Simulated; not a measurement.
Input and command of a calculation (plane waves; scalar-relativistic PAW potentials unless the input names others):

```yaml
crystal:
  lattice:
    - [0.0, 2.7103819535, 2.8052453219]
    - [2.7103819535, 0.0, 2.8052453219]
    - [2.7103819535, 2.7103819535, 0.0]
  atoms:
    - { symbol: Ca, position: [0.0, 0.0, 0.0] }
    - { symbol: F, position: [0.25, 0.25, 0.25] }
    - { symbol: F, position: [0.75, 0.75, 0.75] }
basis:
  ecutwfc: 420
kpoints:
  mp_grid: { grid: [8, 8, 8] }
hamiltonian:
  xc: pbesol
scf:
  occupations: { method: gaussian, width: 0.05 }
  max_iter: 75
output:
  forces: true
  eigenvalues: true
  stress: true
total_charge: -4
```

```bash
dft run input.yaml --threads 1 --pin off --max-ram 2560MiB --backend cpu --events-out ev --progress --plain --runs-dir out
```

Abridged log:
```
Pseudopotentials: kind: paw
Pseudopotential: Ca, paw, valence charge 10, recommended cutoff 420 eV (normal)
Pseudopotential: F, paw, valence charge 7, recommended cutoff 420 eV (normal)
Functional definition: PBEsol
Crystal: 3 atoms, lattice volume = 41.216 Å³
Basis set: ecut = 420 eV, 805 PW (Γ), exchange–correlation on 54×54×54 points (8 copies of the dense FFT grid, shifted against one another)
Bands: 18, of which v1, the nominal top of the filled ones, is band 14 counted from 1 (13 counted from 0)
Symmetry: 16 space group operations
Space group: I4/mmm (ITA 139), of the structure as read, at distance tolerance 3.5e-5 Å
k-points: 59 of 512
Initial density: superposition of atomic densities (neutral atoms scaled as one to the charged cell's electrons: chi_scale 0, normalization atom), corrected by the library's trained network
Initial wavefunctions: pseudopotential atomic-orbital guess
Functional: x = pbesol(κ = 0.804, μ = 0.12345679), c = pbesol(β = 0.046)
SCF iter   1: F=—  HF=-3391.236464 eV  |F-HF|=—  |Δ(HF+E_count)|=         —  Δρ=6.50e-1  dr2=1.35e2  ethr=1.77e-3  ⟨swp⟩=6.6  Hψ=6246  notcnv=0
SCF iter   2: F=—  HF=-3363.730213 eV  |F-HF|=—  |Δ(HF+E_count)|=    2.75e1  Δρ=3.63e-1  dr2=2.68e1  ethr=1.77e-3  ⟨swp⟩=4.6  Hψ=3878  notcnv=0  defer=5
SCF iter   3: F=—  HF=-3354.646719 eV  |F-HF|=—  |Δ(HF+E_count)|=    9.08e0  Δρ=3.93e-2  dr2=5.39e-1  ethr=1.77e-3  ⟨swp⟩=4.0  Hψ=3625  notcnv=0  defer=1
SCF iter   4: F=—  HF=-3354.611698 eV  |F-HF|=—  |Δ(HF+E_count)|=   3.50e-2  Δρ=1.47e-2  dr2=8.04e-2  ethr=1.77e-3  ⟨swp⟩=3.1  Hψ=2506  notcnv=0  defer=5
SCF iter   5: F=—  HF=-3354.590467 eV  |F-HF|=—  |Δ(HF+E_count)|=   2.12e-2  Δρ=3.21e-3  dr2=5.02e-3  ethr=2.87e-4  ⟨swp⟩=3.0  Hψ=2079  notcnv=0  defer=5
SCF iter   6: F=—  HF=-3354.589911 eV  |F-HF|=—  |Δ(HF+E_count)|=   5.56e-4  Δρ=1.61e-3  dr2=1.51e-3  ethr=1.79e-5  ⟨swp⟩=1.5  Hψ=1087  notcnv=0  defer=5
SCF iter   7: F=—  HF=-3354.589624 eV  |F-HF|=—  |Δ(HF+E_count)|=   2.87e-4  Δρ=7.74e-4  dr2=3.12e-4  ethr=5.38e-6  ⟨swp⟩=2.0  Hψ=1137  notcnv=0  defer=5
SCF iter   8: F=—  HF=-3354.589546 eV  |F-HF|=—  |Δ(HF+E_count)|=   7.79e-5  Δρ=1.87e-4  dr2=1.50e-5  ethr=1.12e-6  ⟨swp⟩=2.8  Hψ=1734  notcnv=0  defer=5
SCF iter   9: F=—  HF=-3354.589540 eV  |F-HF|=—  |Δ(HF+E_count)|=   5.97e-6  Δρ=1.90e-5  dr2=1.66e-7  ethr=5.34e-8  ⟨swp⟩=2.1  Hψ=1269  notcnv=0  defer=5
SCF iter  10: F=-3354.589540 eV  HF=-3354.589540 eV  |F-HF|=3.68e-9  |Δ(HF+E_count)|=   1.16e-8  Δρ=3.19e-6  dr2=4.86e-9  ethr=3.57e-10  ⟨swp⟩=7.1  Hψ=5447  notcnv=0
SCF 1 converged in 10 iterations: F = -3354.589540 eV  dr2 = 4.86e-9
SCF converged after 10 iterations
Free energy (F): -3354.589540 eV
Harris-Foulkes:  -3354.589540 eV  (|F-HF|=3.68e-9)
Internal energy: -3354.582620 eV  (E = F + TS)
E sigma→0 (E₀):  -3354.586080 eV
Entropy (-TS):   -0.006919 eV (-2.306 meV/atom)
Fermi energy:    12.668682 eV
--- Forces (eV/Å), atoms counted from 1 ---
  atom   1  Ca     0.00000000     0.00000000     0.00000000
  atom   2  F      0.00000000     0.00000000     0.00000000
  atom   3  F      0.00000000     0.00000000     0.00000000
--- Stress (GPa, compression-positive) ---
      -22.633050       0.000000       0.000000
        0.000000     -22.633050       0.000000
        0.000000       0.000000     -16.997336
  P = ⅓ Tr σ = -20.7545 GPa (-207.545 kbar)
```

Q: What is wrong with this input?

A: The fault is a net charge on a solid that should be neutral, 4 electrons a cell too many, offset by a uniform background, so that energy and pressure hang on that convention (total_charge: not typed → -4, the first being the value of the sound run). Setting it back cures it. The run converged all the same, with a total energy on another zero, pressure -20.75 GPa (with the neutralising background of the charged cell), largest force 0.000 eV/Å, no gap on the mesh, so convergence alone doesn't show that an input is right. A reference run from the same start on usual settings converged with pressure -2.76 GPa, largest force 0.000 eV/Å, gap on the mesh 6.96 eV.

Time: 0.99 s on 1 thread of AMD EPYC 9R45 96-Core Processor (Zen 5), on a shared host, peak memory 0.37 GiB.